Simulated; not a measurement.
# Fe2Ge (P6/mmm): equation of state, part 2 of 2

Earlier steps stand in the parts before.

## 3. Single point, PBEsol, collinear spin, ferromagnetic start, 12.62 Å³/atom (volume scaled by 0.96)

The input, input.yaml:

```yaml
crystal:
  lattice:
    - [4.1073618561, 0.0, 0.0]
    - [-2.053680928, 3.5570797099, 0.0]
    - [0.0, 0.0, 2.5909688648]
  atoms:
    - { symbol: Ge, position: [0.0, 0.0, 0.0] }
    - { symbol: Fe, position: [0.3333333333, 0.6666666667, 0.5], spin: 3.0 }
    - { symbol: Fe, position: [0.6666666667, 0.3333333333, 0.5], spin: 3.0 }
hamiltonian:
  xc: pbesol
  pseudopotentials: { kind: paw }
magnetization:
  spin_polarized: true
kpoints:
  mp_grid: { grid: [7, 7, 10] }
scf:
  occupations: { method: fermi_dirac, width: 0.05 }
output:
  forces: true
  stress: true
  eigenvalues: true
  write_density: true
  write_potential: true
  elf: true
  volumetric_format: npy
```

Potentials or basis: built-in PAW.

On the command line:

```
$ dft run input.yaml --threads 2 --pin off --max-ram 5632MiB --backend cpu --events-out ev --progress --plain --runs-dir out
```

Standard output:

```text
Warning: RAYON_NUM_THREADS=2 ignored (pool sized by the plan → 2); use --threads N
Engine: dft, aarch64-unknown-linux-gnu
Pseudopotentials: kind: paw
Pseudopotential: Ge, paw, valence charge 14, recommended cutoff 420 eV (normal), Ge.paw
Pseudopotential: Fe, paw, valence charge 16, recommended cutoff 420 eV (normal), Fe.paw
Functional definition: PBEsol
  exchange = pbesol_x
  correlation = pbesol_c
[... 66 lines left out ...]
  max |Σ_I F_I| component: 2.31e-18 eV/Å
--- Stress (GPa, compression-positive) ---
       -3.377718      -0.000000       0.000000
        0.000000      -3.377718       0.000000
        0.000000       0.000000      -1.494040
  P = ⅓ Tr σ = -2.7498 GPa (-27.498 kbar)
--- Band table (eV; the first three rows and the last of 96) ---
  k-point 0 ↑: bands = ["-70.6291", "-70.5479", "-36.8816", "-36.8653", "-36.8653", "-36.8239", "-36.5917", "-36.5917", "-7.8489", "-7.6062", "-7.6062", "-7.6004", "-7.6004", "4.3777", "12.4699", "12.4699", "13.2431", "14.3233", "14.5253", "14.5253", "15.1589", "15.1589", "16.0493", "16.0493", "17.7702", "19.6227", "19.6227", "20.2710", "20.2710", "24.7973", "25.3942", "31.3026"]
  k-point 1 ↑: bands = ["-70.6273", "-70.5463", "-36.8984", "-36.8634", "-36.8634", "-36.8393", "-36.5903", "-36.5903", "-7.8193", "-7.6125", "-7.6125", "-7.6050", "-7.6050", "4.6047", "12.5974", "12.5974", "13.3663", "14.4237", "14.4237", "14.5542", "15.0652", "15.0652", "15.9474", "15.9474", "17.9006", "19.7187", "19.7187", "20.6617", "20.6617", "23.3728", "24.8288", "33.7430"]
  k-point 2 ↑: bands = ["-70.6226", "-70.5419", "-36.9425", "-36.8796", "-36.8585", "-36.8585", "-36.5866", "-36.5866", "-7.7418", "-7.6439", "-7.6439", "-7.6018", "-7.6018", "5.2829", "12.9525", "12.9525", "13.5815", "14.0758", "14.0758", "14.9850", "14.9850", "15.1952", "15.6832", "15.6832", "18.3414", "19.9917", "19.9917", "20.3226", "21.6771", "21.6771", "24.9172", "31.5249"]
  k-point 47 ↓: bands = ["-67.9180", "-67.9020", "-34.3666", "-34.2990", "-34.2840", "-34.2174", "-34.1531", "-34.0020", "-7.7175", "-7.7161", "-7.5838", "-7.5829", "-7.5315", "10.1977", "11.7082", "13.7098", "13.7400", "15.4368", "16.0408", "16.6514", "17.7311", "17.8886", "18.1167", "18.3729", "19.1733", "19.2849", "20.3338", "21.1484", "21.2554", "25.3044", "27.1267", "28.2747"]
```

rho_z.tsv:

```text
# z_ang	rho[e/angstrom^3]	rho_spin[e/angstrom^3]
# format = dft-planar-average/11
# lattice	4.107361856	-0.000000000	0.000000000
# lattice	-2.053680928	3.557079710	0.000000000
# lattice	0.000000000	0.000000000	2.590968865
# sites	3
# site	32	0.000000000	0.000000000	0.000000000
# site	26	0.000000000	2.371386473	1.295484432
# site	26	2.053680928	1.185693237	1.295484432
0.000000	1.406573e0	-1.602302e-3
0.143943	1.186543e0	5.678481e-4
0.287885	7.802611e-1	7.438815e-3
0.431828	5.210208e-1	2.024588e-2
0.575771	4.805197e-1	4.298138e-2
0.719714	6.571140e-1	8.919529e-2
[... 10 lines left out ...]
2.303083	7.802611e-1	7.438815e-3
2.447026	1.186543e0	5.678481e-4
```

Run time: 6.4 s. Hardware: 2 threads of Arm Neoverse V1, shared host; peak memory 0.41 GiB.

What came out:

* Free energy: -13150.5513 eV
* Pressure: -2.7 GPa
* Band gap on the k mesh: none (metal or under the smearing width)
* Net moment: 4.75 μB per cell
* Absolute moment: 4.84 μB per cell
* Site moments: Ge +0.00; Fe +2.31 μB

Caveat: the PAW data sets come from PBE, with cores solved anew for the run's functional, which leaves a small shift of forces and pressure.

## 4. Single point, PBEsol, collinear spin, ferromagnetic start, 12.88 Å³/atom (volume scaled by 0.98)

input.yaml, as its differences from that of step 3:

```diff
@@ -2,5 +2,5 @@
   lattice:
-    - [4.1073618561, 0.0, 0.0]
-    - [-2.053680928, 3.5570797099, 0.0]
-    - [0.0, 0.0, 2.5909688648]
+    - [4.1356893847, 0.0, 0.0]
+    - [-2.0678446924, 3.5816120693, 0.0]
+    - [0.0, 0.0, 2.6088381803]
   atoms:
@@ -22,5 +22 @@
   eigenvalues: true
-  write_density: true
-  write_potential: true
-  elf: true
-  volumetric_format: npy
```

On the command line:

```
$ dft run input.yaml --threads 2 --pin off --max-ram 5632MiB --backend cpu --events-out ev --progress --plain --runs-dir out
```

Run time: 5.2 s. Hardware: 2 threads of Arm Neoverse V1, shared host; peak memory 0.41 GiB.

It converged, with:

```
Free energy            : -13150.5327 eV
Pressure               : -4.8 GPa
Band gap on the k mesh : none (metal or under the smearing width)
Net moment             : 4.93 μB per cell
Absolute moment        : 5.01 μB per cell
Site moments           : Ge +0.01; Fe +2.39 μB
```

Caveat: the PAW data sets come from PBE, with cores solved anew for the run's functional, which leaves a small shift of forces and pressure.

## 5. Single point, PBEsol, collinear spin, ferromagnetic start, 13.14 Å³/atom

input.yaml, as its differences from that of step 4:

```diff
@@ -2,5 +2,5 @@
   lattice:
-    - [4.1356893847, 0.0, 0.0]
-    - [-2.0678446924, 3.5816120693, 0.0]
-    - [0.0, 0.0, 2.6088381803]
+    - [4.1636340796, 0.0, 0.0]
+    - [-2.0818170398, 3.605812885, 0.0]
+    - [0.0, 0.0, 2.626466]
   atoms:
```

On the command line:

```
$ dft run input.yaml --threads 2 --pin off --max-ram 5632MiB --backend cpu --events-out ev --progress --plain --runs-dir out
```

Run time: 5.8 s. Hardware: 2 threads of Arm Neoverse V1, shared host; peak memory 0.41 GiB.

It converged, with:

- Free energy: -13150.5034 eV
- Pressure: -7.1 GPa
- Band gap on the k mesh: none (metal or under the smearing width)
- Net moment: 5.04 μB per cell
- Absolute moment: 5.13 μB per cell
- Site moments: Ge +0.01; Fe +2.45 μB

Caveat: the PAW data sets come from PBE, with cores solved anew for the run's functional, which leaves a small shift of forces and pressure.

## 6. Single point, PBEsol, collinear spin, ferromagnetic start, 13.41 Å³/atom (volume scaled by 1.02)

input.yaml, as its differences from that of step 5:

```diff
@@ -2,5 +2,5 @@
   lattice:
-    - [4.1636340796, 0.0, 0.0]
-    - [-2.0818170398, 3.605812885, 0.0]
-    - [0.0, 0.0, 2.626466]
+    - [4.1912086188, 0.0, 0.0]
+    - [-2.0956043094, 3.6296931365, 0.0]
+    - [0.0, 0.0, 2.6438603215]
   atoms:
```

Potentials or basis: built-in PAW.

On the command line:

```
$ dft run input.yaml --threads 2 --pin off --max-ram 5632MiB --backend cpu --events-out ev --progress --plain --runs-dir out
```

Run time: 5.3 s. Hardware: 2 threads of Arm Neoverse V1, shared host; peak memory 0.42 GiB.

The run converged. Its results:

```
Free energy            : -13150.4636 eV
Pressure               : -9.1 GPa
Band gap on the k mesh : none (metal or under the smearing width)
Net moment             : 5.14 μB per cell
Absolute moment        : 5.23 μB per cell
Site moments           : Ge +0.01; Fe +2.50 μB
```

Caveat: the PAW data sets come from PBE, with cores solved anew for the run's functional, which leaves a small shift of forces and pressure.

## 7. Single point, PBEsol, collinear spin, ferromagnetic start, 13.67 Å³/atom (volume scaled by 1.04)

input.yaml, as its differences from that of step 6:

```diff
@@ -2,5 +2,5 @@
   lattice:
-    - [4.1912086188, 0.0, 0.0]
-    - [-2.0956043094, 3.6296931365, 0.0]
-    - [0.0, 0.0, 2.6438603215]
+    - [4.2184250218, 0.0, 0.0]
+    - [-2.1092125109, 3.6532632329, 0.0]
+    - [0.0, 0.0, 2.6610287267]
   atoms:
```

On the command line:

```
$ dft run input.yaml --threads 2 --pin off --max-ram 5632MiB --backend cpu --events-out ev --progress --plain --runs-dir out
```

It took 5.4 s on 2 threads of Arm Neoverse V1, shared host; peak memory 0.42 GiB.

It converged, with:

```yaml
Free_energy: -13150.4144 eV
Pressure: -10.9 GPa
Band_gap_on_the_k_mesh: none (metal or under the smearing width)
Net_moment: 5.22 μB per cell
Absolute_moment: 5.32 μB per cell
Site_moments: Ge +0.01; Fe +2.54 μB
```

Caveat: the PAW data sets come from PBE, with cores solved anew for the run's functional, which leaves a small shift of forces and pressure.

## 8. Single point, PBEsol, collinear spin, ferromagnetic start, 13.93 Å³/atom (volume scaled by 1.06)

input.yaml, as its differences from that of step 7:

```diff
@@ -2,5 +2,5 @@
   lattice:
-    - [4.2184250218, 0.0, 0.0]
-    - [-2.1092125109, 3.6532632329, 0.0]
-    - [0.0, 0.0, 2.6610287267]
+    - [4.2452946954, 0.0, 0.0]
+    - [-2.1226473477, 3.6765330528, 0.0]
+    - [0.0, 0.0, 2.6779784113]
   atoms:
@@ -22 +22,5 @@
   eigenvalues: true
+  write_density: true
+  write_potential: true
+  elf: true
+  volumetric_format: npy
```

On the command line:

```
$ dft run input.yaml --threads 2 --pin off --max-ram 5632MiB --backend cpu --events-out ev --progress --plain --runs-dir out
```

Wall time 6.5 s (2 threads of Arm Neoverse V1, shared host); peak memory 0.42 GiB.

Results (log left out):

* Free energy: -13150.3565 eV
* Pressure: -12.6 GPa
* Band gap on the k mesh: none (metal or under the smearing width)
* Net moment: 5.28 μB per cell
* Absolute moment: 5.39 μB per cell
* Site moments: Ge +0.01; Fe +2.57 μB

Caveat: the PAW data sets come from PBE, with cores solved anew for the run's functional, which leaves a small shift of forces and pressure.

## 9. Equation of state, PBEsol, collinear spin, ferromagnetic start

Potentials or basis: built-in PAW.

This step only gathers the single runs of the series.

What came out:

```yaml
Equilibrium_volume: "12.29 Å³/atom (rough: see the caveat)"
Bulk_modulus_at_fixed_shape_and_positions: 106 GPa (rough)
```

Energy against volume, from the lowest point:
```
volume (Å³/atom)  energy (meV/atom)
          12.355               0.00
          12.618               2.92
          12.881               9.10
          13.144              18.88
          13.407              32.14
          13.670              48.55
          13.933              67.86
```

Caveat: the fit is doubtful: noisy points or a state that changes with volume; the minimum lies near or beyond the end of the volumes run; the cell was scaled at fixed shape and fractional positions, which overstates the stiffness of a crystal with free parameters, most of all of layers and chains.
